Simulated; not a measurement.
## Deforming LuSi2

```
CELL_PARAMETERS angstrom
3.75000 0.00000 0.00000
-1.87500 3.24760 0.00000
0.00000 0.00000 4.05000
ATOMIC_POSITIONS crystal
Lu 0.00000 0.00000 0.00000
Si 0.33333 0.66667 0.50000
Si 0.66667 0.33333 0.50000
```

Atom numbers follow the list: Lu1, Si2, Si3.

The conventional cell has a = 3.750 Å, b = 3.750 Å, c = 4.050 Å, α = 90.00°, β = 90.00°, γ = 120.00°. Lu (atom 1) has 12 Si at 2.96 Å as nearest neighbours. Si (atom 2) has 3 Si at 2.17 Å as nearest neighbours.

The geometry is COD entry 4344350, unchecked; take it as a test cell.

Spin–orbit coupling is left out, though it moves levels of the heavy atoms by tenths of an eV or more.

Theory: DFT, PBEsol, all-electron PAW with datasets made for the crystal, scalar-relativistic.

Numerical set-up: a Γ-centred 13×13×10 k mesh, Fermi–Dirac smearing of 0.05 eV, cutoff 340 eV (chosen by the program for this cell), no spin polarisation.

The unchanged cell is at 13.15 GPa.

In a metal, stresses and small energies carry noise from the k mesh.

x, y and z are the Cartesian axes of the cell as listed; fractional coordinates follow a strain, and an engineering shear is twice the off-diagonal strain component.

Task: With this change (equal xy, yz and zx engineering shear strains of -2 %), what becomes of the energy and stress and forces?

Result: Energy change +4 meV/atom; stress change (xx, yy, zz, yz, xz, xy) 0.28, 0.05, 0.25, 1.23, 1.22, 1.37 GPa, compression positive; change of the force on Si2 (0.428, 0.011, -0.011) eV/Å.

With equal xy, yz and zx engineering shear strains of -1 %: energy change under 1 meV/atom; stress change (xx, yy, zz, yz, xz, xy) 0.07, 0.00, 0.06, 0.58, 0.58, 0.59 GPa, compression positive; change of the force on Si2 (0.218, 0.002, -0.003) eV/Å.

Task: With this change (equal xy, yz and zx engineering shear strains of +1 %), what becomes of the energy and stress and forces?

Result: Energy change under 1 meV/atom; stress change (xx, yy, zz, yz, xz, xy) 0.07, 0.00, 0.06, -0.53, -0.52, -0.54 GPa, compression positive; change of the force on Si2 (-0.223, 0.002, -0.002) eV/Å.

Task: With this change (equal xy, yz and zx engineering shear strains of +2 %), what becomes of the energy and stress and forces?

Result: Energy change +4 meV/atom; stress change (xx, yy, zz, yz, xz, xy) 0.28, 0.03, 0.24, -1.02, -1.01, -1.17 GPa, compression positive; change of the force on Si2 (-0.447, 0.009, -0.009) eV/Å.

Timing: 5 timed runs behind this (inputs of 3 atoms) took 24 s to 1.7 min of wall time each (median 1.7 min), on one thread of Intel Xeon 6975P-C (Granite Rapids). Launch command: `dft run input.yaml --threads 1 --pin off --max-ram 4096MiB --backend cpu --events-out ev --progress --plain --runs-dir out`. The hosts were shared, and the program was a development build.
